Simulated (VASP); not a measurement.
# EuO (db) (Fm-3m) in VASP: single point with PBE

Aim: the single point of EuO (db) with PBE.

Everything below comes from runs of VASP 6.6.1. Logs are shortened: lines on timing, memory, paths and dates and some standing lists are left out, and cuts for length are marked.

**The experiment to reproduce.**

A printed reference work, monograph reports, for a bulk crystal of EuO at 300 K: band gap 1.115 eV (optical).

How close the calculation comes is told below.

**1. The structure**

It takes space group Fm-3m (No. 225, cubic). Conventional cell: a = 5.144 Å, b = 5.144 Å, c = 5.144 Å, α = 90.00°, β = 90.00°, γ = 90.00°. Eu (site symmetry m-3m) has 6 O at 2.57 Å as nearest neighbours. O (site symmetry m-3m) has 6 Eu at 2.57 Å as nearest neighbours.

**2. Single point, PBE, collinear spin, typed start**

INCAR reads:

```
SYSTEM = EuO
PREC = Accurate ; ENCUT = 520
EDIFF = 1E-6 ; ISMEAR = -1
SIGMA = 0.05 ; LREAL = .False.
LASPH = .True. ; NELM = 150
ALGO = Normal ; ISIF = 2
LWAVE = .False. ; LCHARG = .False.
ISPIN = 2 ; MAGMOM = 7.28 0
LORBIT = 11 ; LMAXMIX = 6
GGA = PE ; NBANDS = 22
```

KPOINTS reads:

```
Automatic mesh
0
Gamma
  14 14 14
  0 0 0
```

POSCAR reads:

```
EuO
1.0
    0.0000000000      2.5719500000      2.5719500000
    2.5719500000      0.0000000000      2.5719500000
    2.5719500000      2.5719500000      0.0000000000
Eu O
1 1
Direct
    0.0000000000      0.0000000000      0.0000000000
    0.5000000000      0.5000000000      0.5000000000
```

Potentials or basis: VASP PAW PBE potentials, release 64 (Eu, O).

Started as:

```
$ cat potpaw_PBE.64/Eu/POTCAR potpaw_PBE.64/O/POTCAR > POTCAR
$ mpirun -np 1 vasp_std > vasp.out
```

OUTCAR:

```text
SYSTEM = EuO
   PREC = Accurate
   ENCUT = 520
   EDIFF = 1E-6
   ISMEAR = -1
   LREAL = .False.
   LASPH = .True.
   NELM = 150
   ISIF = 2
   ISPIN = 2
   LORBIT = 11
   GGA = PE

 ion  position               nearest neighbor table
   1  0.000  0.000  0.000-   2 2.57   2 2.57   2 2.57   2 2.57   2 2.57   2 2.57
   2  0.500  0.500  0.500-   1 2.57   1 2.57   1 2.57   1 2.57   1 2.57   1 2.57

  LATTYP: Found a face centered cubic cell.
 ALAT       =     5.1439000000

  Lattice vectors:

 A1 = (   0.0000000000,   2.5719500000,   2.5719500000)
 A2 = (   2.5719500000,   0.0000000000,   2.5719500000)
 A3 = (   2.5719500000,   2.5719500000,   0.0000000000)

Analysis of symmetry for initial positions (statically):
=====================================================================
 Subroutine PRICEL returns:
 Original cell was already a primitive cell.

 Routine SETGRP: Setting up the symmetry group for a
 face centered cubic supercell.

 Subroutine GETGRP returns: Found 48 space group operations
 (whereof 48 operations were pure point group operations)
 out of a pool of 48 trial point group operations.

The static configuration has the point symmetry O_h .

Analysis of symmetry for dynamics (positions and initial velocities):
=====================================================================
 Subroutine PRICEL returns:
 Original cell was already a primitive cell.

 Routine SETGRP: Setting up the symmetry group for a
 face centered cubic supercell.

 Subroutine GETGRP returns: Found 48 space group operations
 (whereof 48 operations were pure point group operations)
 out of a pool of 48 trial point group operations.

The dynamic configuration has the point symmetry O_h .

Analysis of structural, dynamic, and magnetic symmetry:
=====================================================================
 Subroutine PRICEL returns:
 Original cell was already a primitive cell.

 Routine SETGRP: Setting up the symmetry group for a
 face centered cubic supercell.

 Subroutine GETGRP returns: Found 48 space group operations
 (whereof 48 operations were pure point group operations)
 out of a pool of 48 trial point group operations.

The overall configuration has the point symmetry O_h .

 Subroutine INISYM returns: Found 48 space group operations
 (whereof 48 operations are pure point group operations),
 and found     1 'primitive' translations

----------------------------------------------------------------------------------------

                                     Primitive cell

  volume of cell :      34.0265

  direct lattice vectors                    reciprocal lattice vectors
     0.000000000  2.571950000  2.571950000    -0.194405023  0.194405023  0.194405023
     2.571950000  0.000000000  2.571950000     0.194405023 -0.194405023  0.194405023
     2.571950000  2.571950000  0.000000000     0.194405023  0.194405023 -0.194405023

  length of vectors
     3.637286572  3.637286572  3.637286572     0.336719378  0.336719378  0.336719378

  position of ions in fractional coordinates (direct lattice)
     0.000000000  0.000000000  0.000000000
     0.500000000  0.500000000  0.500000000

  ion indices of the primitive-cell ions
   primitive index   ion index
                 1           1
                 2           2

----------------------------------------------------------------------------------------

 KPOINTS: Automatic mesh

Automatic generation of k-mesh.
 Grid dimensions read from file:
 generate k-points for:   14   14   14

 Generating k-lattice:

  Cartesian coordinates                     Fractional coordinates (reciprocal lattice)
    -0.013886073  0.013886073  0.013886073     0.071428571  0.000000000  0.000000000
     0.013886073 -0.013886073  0.013886073     0.000000000  0.071428571  0.000000000
     0.013886073  0.013886073 -0.013886073     0.000000000  0.000000000  0.071428571

  Length of vectors
     0.024051384  0.024051384  0.024051384

  Shift w.r.t. Gamma in fractional coordinates (k-lattice)
     0.000000000  0.000000000  0.000000000

 Subroutine IBZKPT returns following result:
 ===========================================

 Found    104 irreducible k-points:

 Following reciprocal coordinates:
            Coordinates               Weight
  0.000000  0.000000  0.000000      1.000000
  0.071429  0.000000  0.000000      8.000000
  0.142857  0.000000  0.000000      8.000000
  0.214286  0.000000  0.000000      8.000000
  0.285714  0.000000  0.000000      8.000000
  0.357143  0.000000  0.000000      8.000000
[... 16 lines left out ...]
  0.214286  0.142857  0.000000     24.000000
  0.285714  0.142857  0.000000     24.000000
 [... further k-points ...]
   k-points           NKPTS =    104   k-points in BZ     NKDIM =    104   number of bands    NBANDS=     22
   number of dos      NEDOS =    301   number of ions     NIONS =      2
   total plane-waves  NPLWV =  21952
   dimension x,y,z NGX =    28 NGY =   28 NGZ =   28
   dimension x,y,z NGXF=    56 NGYF=   56 NGZF=   56
   ions per type =               1   1
   NGX,Y,Z   is equivalent  to a cutoff of  12.80, 12.80, 12.80 a.u.
   NGXF,Y,Z  is equivalent  to a cutoff of  25.60, 25.60, 25.60 a.u.
 SYSTEM =  EuO
   PREC   = accura    normal or accurate (medium, high low for compatibility)
   ISTART =      0    job   : 0-new  1-cont  2-samecut
   ICHARG =      2    charge: 1-file 2-atom 10-const
   ISPIN  =      2    spin polarized calculation?
   LNONCOLLINEAR =      F non collinear calculations
   LSORBIT =      F    spin-orbit coupling
   LASPH  =      T    aspherical Exc in radial PAW
   ENCUT  =  520.0 eV  38.22 Ry    6.18 a.u.   6.76  6.76  6.76*2*pi/ulx,y,z
   NELM   =    150;   NELMIN=  2; NELMDL= -5     # of ELM steps
   EDIFF  = 0.1E-05   stopping-criterion for ELM
   LREAL  =      F    real-space projection
   EDIFFG = 0.1E-04   stopping-criterion for IOM
   NSW    =      0    number of steps for IOM
   IBRION =     -1    ionic relax: 0-MD 1-quasi-New 2-CG
   NFREE  =      0    steps in history (QN), initial steepest desc. (CG)
   ISIF   =      2    stress and relaxation
   ISYM   =      2    0-nonsym 1-usesym 2-fastsym
   POTIM  = 0.5000    time-step for ionic-motion
   TEBEG  =    0.0;   TEEND  =   0.0 temperature during run
   PSTRESS=    0.0 pullay stress
   NELECT =      23.0000    total number of electrons
   NUPDOWN=      -1.0000    fix difference up-down
   EMIN   =  10.00;   EMAX   =-10.00  energy-range for DOS
   EFERMI =   0.00;   METHOD = LEGACY
   ISMEAR =    -1;   SIGMA  =   0.05  broadening in eV -4-tet -1-fermi 0-gaus
   EFERMI_NEDOS =   21; number of points for ismear=-14 and -15
   IALGO  =     38    algorithm
   IMIX   =      4    mixing-type and parameters
     AMIX     =   0.40;   BMIX     =  1.00
     AMIX_MAG =   1.60;   BMIX_MAG =  1.00
  volume/ion in A,a.u.               =      17.01       114.81
  Fermi-wavevector in a.u.,A,eV,Ry     =   1.436740  2.715045 28.085452  2.064223
  Thomas-Fermi vector in A             =   2.555895
   LORBIT       =     11    0 simple, 1 ext, 2 COOP (PROOUT), +10 PAW based schemes
   GGA     = PE    functional components
   LHFCALC =     F    Hartree Fock is set to
   AEXX    =    0.0000 exact exchange contribution
   IVDW    =     0    specifies the selected vdW correction
   LEPSILON=     F    determine dielectric tensor
   LRPA    =     F    only Hartree local field effects (RPA)
 spin polarized calculation
  energy-cutoff  :      520.00
  volume of cell :       34.03
 maximum number of plane-waves:       941
   NGX = 13   NGY = 13   NGZ = 13

 number of electron      22.9999993 magnetization       6.9664396

 Free energy of the ion-electron system (eV)
  ---------------------------------------------------
  ext. energy  EPLUGINS =         0.00000000
  ---------------------------------------------------
  free energy    TOTEN  =       -22.02171024 eV

  energy without entropy =      -22.00974471  energy(sigma->0) =      -22.01572747

 E-fermi :   4.7261     XC(G=0): -10.8650

 val. band max:        4.7143469847   @ k =   0.0714   0.0714   0.0000
 cond. band min:       4.7280362349   @ k =  -0.4286   0.5000   0.0714
 fundamental gap:      0.0136892501
 Fermi energy:         4.7260583668

 spin component 1

 k-point     1 :       0.0000    0.0000    0.0000
  band No.  band energies     occupation
      1     -36.8312      1.00000
      2     -15.2307      1.00000
      3     -15.2307      1.00000
      4     -15.2307      1.00000
      5     -14.0332      1.00000
      6       0.8324      1.00000
[... 14 lines left out ...]
     21       8.5498      0.00000
     22      13.7507      0.00000
[... 552 lines left out ...]
  band No.  band energies     occupation
      1     -36.7768      1.00000
      2     -16.2291      1.00000
      3     -15.3532      1.00000
      4     -15.3368      1.00000
      5     -13.1683      1.00000
      6      -0.5326      1.00000
[... 14 lines left out ...]
     21      10.7767      0.00000
     22      17.0723      0.00000

 [... further k-points ...]

 spin component 2

 k-point     1 :       0.0000    0.0000    0.0000
  band No.  band energies     occupation
      1     -33.7796      1.00000
      2     -14.1150      1.00000
      3     -12.9320      1.00000
      4     -12.9320      1.00000
      5     -12.9320      1.00000
      6       0.9022      1.00000
[... 14 lines left out ...]
     21       9.6665      0.00000
     22      15.6807      0.00000
[... 552 lines left out ...]
  band No.  band energies     occupation
      1     -33.7093      1.00000
      2     -15.0320      1.00000
      3     -13.0796      1.00000
      4     -13.0586      1.00000
      5     -12.2251      1.00000
      6      -0.3569      1.00000
[... 14 lines left out ...]
     21      11.8351      0.00000
     22      18.7286      0.00000

 [... further k-points ...]

------------------------ aborting loop because EDIFF is reached ----------------------------------------

  FORCE on cell =-STRESS in cart. coord.  units (eV):
  Direction    XX          YY          ZZ          XY          YZ          ZX
  --------------------------------------------------------------------------------------
  -------------------------------------------------------------------------------------
  Total       -0.9173707     -0.9173707     -0.9173707     -0.0000000      0.0000000     -0.0000000
  in kB      -43.1954369    -43.1954369    -43.1954369     -0.0000000      0.0000000     -0.0000000
  external PRESSURE =     -43.1954369 kB  Pullay stress =       0.0000000 kB

 VOLUME and BASIS-vectors are now :
 -----------------------------------------------------------------------------
  energy-cutoff  :      520.00
  volume of cell :       34.03
      direct lattice vectors                 reciprocal lattice vectors
     0.000000000  2.571950000  2.571950000    -0.194405023  0.194405023  0.194405023
     2.571950000  0.000000000  2.571950000     0.194405023 -0.194405023  0.194405023
     2.571950000  2.571950000  0.000000000     0.194405023  0.194405023 -0.194405023

 POSITION                                       TOTAL-FORCE (eV/Angst)
 -----------------------------------------------------------------------------------
      0.00000      0.00000      0.00000         0.000000      0.000000      0.000000
      2.57195      2.57195      2.57195        -0.000000     -0.000000     -0.000000
 -----------------------------------------------------------------------------------
    total drift:                                0.000000      0.000000      0.000000

  FREE ENERGIE OF THE ION-ELECTRON SYSTEM (eV)
  ---------------------------------------------------
  free  energy   TOTEN  =       -22.0217102367 eV

  energy  without entropy=      -22.0097447104  energy(sigma->0) =      -22.01572747

 total charge

# of ion       s       p       d       f       tot
--------------------------------------------------
    1        2.031   5.764   0.390   6.615  14.800
    2        1.555   3.391   0.000   0.000   4.946
--------------------------------------------------
tot          3.586   9.155   0.390   6.615  19.746

 magnetization (x)

# of ion       s       p       d       f       tot
--------------------------------------------------
    1       -0.012  -0.107   0.141   6.564   6.586
    2       -0.004  -0.092   0.000   0.000  -0.096
--------------------------------------------------
tot         -0.016  -0.199   0.141   6.564   6.491
```

It took 2.1 min on 1 thread of Intel Xeon 6975P-C (Granite Rapids), shared host; peak memory 0.28 GiB.

What came out:

```
Free energy                                           : -22.0217 eV
Pressure                                              : -4.3 GPa
Band gap on the k mesh                                : none (metal or under the smearing width)
Net moment                                            : 6.97 μB per cell
Site moments                                          : Eu +6.59; O -0.10 μB
Valence electrons inside the program's atomic spheres : Eu 14.80; O 4.95
```

Caveat: spin-orbit coupling is left out, which moves the levels of the heavy elements; a cell with one magnetic atom can't hold antiferromagnetic order, which such compounds often take; without U or exact exchange the f levels are misplaced, which can close gaps and shift moments and volumes.

**3. Comparison with measurements**

Step 2. Measured gap of EuO: 1.115 eV (optical; 300 K; a printed reference work, monograph). This calculation gives 0.00 eV (-1.11 eV). So large a miss can be the level of theory's own, or it may mean another phase, state or a wrong row. Spin-orbit coupling on Eu is left out. The value is that of PBE on a finite k mesh, which can miss the band edges, without temperature or zero-point motion. Semilocal functionals fall short of measured gaps as a rule. The run's magnetic order (collinear spin, typed start) needn't be the measured crystal's.
